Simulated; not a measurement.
## ZnPt: pressure against volume

ZnPt, P4/mmm, a = 2.836 Å, c = 3.470 Å. The structure is a COD entry; whether it is the stable form wasn't checked. The program: PBEsol, PAW, 420 eV, Γ-centred 14×14×12 mesh on 2 atoms, Gaussian smearing 0.10 eV; no spin polarisation. Shape and atoms are relaxed at each volume; pressure is positive in compression.

```tsv
V (Å³/atom)	P (GPa)
12.278	36.01
12.696	?
13.115	14.72
13.533	6.68
13.952	0.00
14.370	-5.56
14.789	-10.16
15.347	-15.09
```

Q: Take V0 = 13.952 Å³/atom, fit the third-order Birch–Murnaghan form to the other rows, and predict the missing pressure.

A: With the Eulerian strain f = ½[(V0/V)^(2/3) − 1] and y = P/[3f(1 + 2f)^(5/2)], the form is the line y = B0 + 1.5 B0 (B0′ − 4) f. Rows (f, y): 0.04447, 218.1; 0.02105, 210.3; 0.01027, 206.1; -0.00974, 199.9; -0.01905, 195.9; -0.03078, 191.6. Means f = 0.002703, y = 203.65; Σ(Δf)² = 0.003887, ΣΔfΔy = 1.363; the slope is their ratio. y = 202.7 + 350.6 f GPa, so B0 = 202.7 GPa and B0′ = 4 + 2 × (350.6)/(3 × 202.7) = 5.15. At V = 12.696, f = 0.03246, y = 214.08 and P = 24.40 GPa. The run gave 24.39 GPa, so the fit is 0.01 GPa too high, within the rms miss on the fitted rows (0.02 GPa).

Spin–orbit coupling is left out, which can shift energies with elements as heavy as these.

Cost: 8 runs of about 3.9 core-minutes in all, on Arm Neoverse V1 (shared hosts).